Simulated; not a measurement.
**Sn2Ir: convergence with k mesh**

Crystal: Sn2Ir.

```
CELL_PARAMETERS angstrom
0.00000 3.16900 3.16900
3.16900 0.00000 3.16900
3.16900 3.16900 0.00000
ATOMIC_POSITIONS crystal
Ir 0.00000 0.00000 0.00000
Sn 0.75000 0.75000 0.75000
Sn 0.25000 0.25000 0.25000
```

| Item | Value |
| --- | --- |
| Program | unnamed code |
| Task | convergence study |
| Functional | LDA |
| Potentials or basis | built-in PAW |
| Cutoff | 420 eV (not typed: the program's choice for these potentials) |
| k mesh | 2 × 2 × 2 |
| Occupations | gaussian, width 0.1 eV |
| Spin | no spin polarisation |

These are the settings of the first run; the series varies k mesh, with any setting tied to it.

Hardware: 2 threads of Arm Neoverse V2, with other jobs on the host.

```csv
k mesh,"energy less the tightest run, at zero smearing (meV/atom)",pressure (GPa),SCF cycles,CPU time (s),peak memory (GiB)
2 × 2 × 2,122.74,-4.98,8,0.83,0.28
3 × 3 × 3,50.68,-2.55,7,0.84,0.28
4 × 4 × 4,25.80,-3.18,6,1.1,0.29
5 × 5 × 5,3.41,-1.89,6,1.3,0.29
7 × 7 × 7,-3.08,-2.46,6,1.9,0.33
8 × 8 × 8,3.92,-2.12,6,2.6,0.34
10 × 10 × 10,-2.40,-2.15,6,4.1,0.36
12 × 12 × 12,0.00,-2.11,6,5.8,0.39
```

Against the tightest run, the pressure stays within 0.1 GPa from 8 × 8 × 8 on. Not settled before the last step: the energy (to 1 meV/atom). Meshes of other sizes hit other points, so gaps and Fermi surfaces needn't settle smoothly. The tightest run that finished is the yardstick and may itself not be fully converged.

Caveat, for the tightest run too: the PAW data sets come from PBE, with cores solved anew for the run's functional, which leaves a small shift of forces and pressure. Spin-orbit coupling is left out, which matters for the levels of Ir.
